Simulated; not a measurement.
# Ir2P (PIr2-type): a single-point run

Aim: a sound single-point run of Ir2P (PIr2-type). The structure is shown as the input types it.

Computed with an electronic-structure code (DFT r2SCAN, scalar-relativistic, plane waves, PAW, unless a step's input says otherwise).

## Step 1: The structure to begin with

Symmetry: Fm-3m, No. 225, cubic system. Conventional cell: a = 5.548 Å, b = 5.548 Å, c = 5.548 Å, α = 90.00°, β = 90.00°, γ = 90.00°. Around P (site symmetry m-3m) lie 8 Ir at 2.40 Å. Ir (site symmetry -43m) is surrounded by 4 P at 2.40 Å.

As a file:

```cif
data_structure
_symmetry_space_group_name_H-M 'Fm-3m'
_symmetry_Int_Tables_number 225
_cell_length_a 5.5479
_cell_length_b 5.5479
_cell_length_c 5.5479
_cell_angle_alpha 90.000
_cell_angle_beta 90.000
_cell_angle_gamma 90.000
_cell_volume 170.76
loop_
_atom_site_label
_atom_site_type_symbol
_atom_site_symmetry_multiplicity
_atom_site_Wyckoff_symbol
_atom_site_fract_x
_atom_site_fract_y
_atom_site_fract_z
_atom_site_occupancy
P1 P 4 a 0.00000 0.00000 0.00000 1
Ir1 Ir 8 c 0.25000 0.75000 0.75000 1
```

## Step 2: The calculation

The input, input.yaml:

```yaml
crystal:
  lattice:
    - [0.0, 2.7739500816, 2.7739500816]
    - [2.7739500816, 0.0, 2.7739500816]
    - [2.7739500816, 2.7739500816, 0.0]
  atoms:
    - { symbol: P, position: [0.0, 0.0, 0.0] }
    - { symbol: Ir, position: [0.25, 0.25, 0.25] }
    - { symbol: Ir, position: [0.75, 0.75, 0.75] }
basis:
  ecutwfc: 500
  ecutrho_ratio: 4
kpoints:
  mp_grid: { grid: [10, 10, 10] }
hamiltonian:
  xc: r2scan
scf:
  occupations: { method: gaussian, width: 0.05 }
  mixing: { algorithm: anderson, beta: 0.001, ndim: 1 }
  max_iter: 75
output:
  forces: true
  stress: true
```

Run with:

```sh
$ dft run input.yaml --threads 4 --pin off --max-ram 7168MiB --backend cpu --events-out ev --progress --plain --runs-dir out
```

**Question.** How will this run end, and is anything wrong with its input?

The run converged and reported no error. Convergence says nothing about whether the input makes sense.

In the input, scf.mixing.algorithm is anderson; scf.mixing.beta is 0.001; scf.mixing.ndim is 1. The risk: mixing too weak. The residual crept for many cycles and then fell at once, which so weak a step can't do by itself: the program changed its mixing. Several mixing settings were changed at once, so this run can't tell how much each is to blame.

The test: delete scf.mixing.algorithm, scf.mixing.beta and scf.mixing.ndim (the default then holds).

Cost: of two timed runs behind this (inputs of 3 atoms), the shorter took 0.61 s of wall time and the longer 3.2 s, on 4 threads of AMD EPYC 9R45 (Zen 5). For example: r2SCAN single point, 0.61 s. The hosts were shared, so the times are rough. The program was a development build.
